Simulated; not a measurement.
## SnP, space group Fm-3m: a phonon calculation by finite displacements, step by step

Program: the DFT code, driven from Python.

Notebook, run cell by cell (the value of a cell's last expression is shown):

```python
from pathlib import Path

import dft as az
import matplotlib.pyplot as plt
import numpy as np
from pymatgen.core import Lattice, Structure
from pymatgen.io.ase import AseAtomsAdaptor
```

```python
pmg_structure = Structure(
    Lattice([[0.0, 2.779336, 2.779336], [2.779336, 0.0, 2.779336], [2.779336, 2.779336, 0.0]]),
    ["Sn", "P"],
    [
        [0.5, 0.5, 0.5],
        [0.0, 0.0, 0.0],
    ],
)
structure = az.Crystal.from_ase(AseAtomsAdaptor.get_atoms(pmg_structure))
path = [
    ("K", (0.375, 0.375, 0.75)),
    ("G", (0.0, 0.0, 0.0)),
    ("L", (0.5, 0.5, 0.5)),
    ("W", (0.5, 0.25, 0.75)),
    ("X", (0.5, 0.0, 0.5)),
]

# the k mesh has to be a multiple of the supercell
setup = (
    structure.calculation()
    .basis(420, xc_grid=3)  # plane waves up to this kinetic energy
    .functional("pbesol")
    .occupations("fermi_dirac", width=0.02)
    .pseudopotentials("paw")
    .kpoints(10, 10, 10)  # sampling of the Brillouin zone
    .phonons("fd", supercell=2, path=[q for _, q in path], intervals=8)
)
out = setup.run(threads=1, runs_dir="phonon_runs")
folder = Path(out.output_folder) / "results"
ph = out.phonons
```

```python
for mode, w in enumerate(ph.gamma_omega_inv_cm, start=1):
    print(f"Gamma mode {mode:2d}: {w:8.1f} 1/cm  {w / 33.35641:7.3f} THz")
print(f"{ph.n_members} displaced supercells, sum-rule residual {ph.asr_residual_pre_ev_ang2:.1e} eV/A^2")
table = np.loadtxt(folder / "phbands.tsv", comments="#")
n_modes = len(ph.gamma_omega_inv_cm)
omega = table[:, 1 : 1 + n_modes]
plt.figure(figsize=(5, 3.5))
plt.plot(table[:, 0], omega, "k", lw=1)
plt.xticks(table[::8, 0], [label for label, _ in path])
plt.ylabel("wavenumber (1/cm)")
plt.tight_layout()
plt.savefig("phonons.png", dpi=100)
# a negative number stands for an imaginary frequency
print(f"lowest {omega.min():.1f}, highest {omega.max():.1f} 1/cm on the path;", "unstable" if omega.min() < -10 else "no imaginary branch")
```

    Gamma mode  1:      0.0 1/cm    0.000 THz
    Gamma mode  2:      0.0 1/cm    0.000 THz
    Gamma mode  3:      0.0 1/cm    0.000 THz
    Gamma mode  4:    113.5 1/cm    3.402 THz
    Gamma mode  5:    113.5 1/cm    3.402 THz
    Gamma mode  6:    113.5 1/cm    3.402 THz
    2 displaced supercells, sum-rule residual 1.4e-04 eV/A^2
    lowest 0.0, highest 235.2 1/cm on the path; no imaginary branch

Caveats:
- The settings weren't tested for convergence.
- The cell isn't relaxed first, so the values belong to this volume.
- For a metal this k-point mesh is coarse: on a finer one energies can move by several to tens of meV an atom and pressures by half a GPa or more, differences at one mesh by less.
- The structure comes from a database of computed cells and needn't be a stable or known phase.
- The structure is taken as given and the supercell is small; imaginary modes can come from an unrelaxed or unstable start. Phonons of metals also depend on mesh and smearing.
- Hardware and time: 76 s on 1 thread of Intel(R) Xeon(R) Processor @ 2.30GHz, on a shared host, peak memory 1.4 GiB.
